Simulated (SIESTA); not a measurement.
# CuCl2 under changes of volume

One of the cells (46.505 Å³/atom); the others are scaled copies at fixed shape and fractional positions:

```xyz
3
Lattice="-2.2549 2.2549 6.8599 2.2549 -2.2549 6.8599 2.2549 2.2549 -6.8599" Properties=species:S:1:pos:R:3 pbc="T T T"
Cu    0.0000    0.0000    0.0000
Cl    2.2549    0.0000    0.0000
Cl    0.0000    2.2549    0.0000
```

Measurements of this composition are mostly on another form, of space group No. 12.

```yaml
Program: SIESTA 5.4.2
Functional: PBEsol
Potentials_or_basis: PseudoDojo 0.4 standard (PBEsol files)
Basis: DZP (energy shift 0.003 Ry; two zetas on semicore shells)
Grid_cutoff: 800 Ry
Energy_shift: 0.003 Ry
k_mesh: 8 × 8 × 8
Occupations: fermi-dirac, width 0.05 eV
Spin: no spin polarisation
```

```csv
volume (Å³/atom),energy over the lowest point (meV/atom),pressure (GPa)
43.714,?,?
44.644,5.31,0.8
45.574,0.00,0.2
46.505,2.93,-0.3
47.435,6.02,-0.7
48.365,11.53,-1.1
49.295,19.20,-1.5
```

Question: What does the run at 43.714 Å³/atom give?

Answer: Energy over the lowest point 11.34 meV/atom; pressure 1.4 GPa.

The energies don't lie on one smooth curve, so no fit is given. The run at 45.574 Å³/atom lies farthest off, from a change of basis, grid or state.

Energies are extrapolated to zero smearing.

Caveats: short orbitals over semicore shells can move pressures by several GPa; the basis of atomic orbitals isn't converged, which shifts pressures, moduli and gaps; an odd number of electrons without spin polarisation forces a metal; a magnetic or distorted state may lie lower; the run has no spin polarisation.

Timing: 7 timed runs behind this (PBEsol single point; inputs of 3 atoms) needed 70 s to 2.7 min of wall time each (median 2.2 min), on one thread of AMD EPYC 7571. Launch command of the longest: `siesta CuCl2.fdf > CuCl2.out 2>&1`. The hosts were shared with other jobs, which can slow a run.
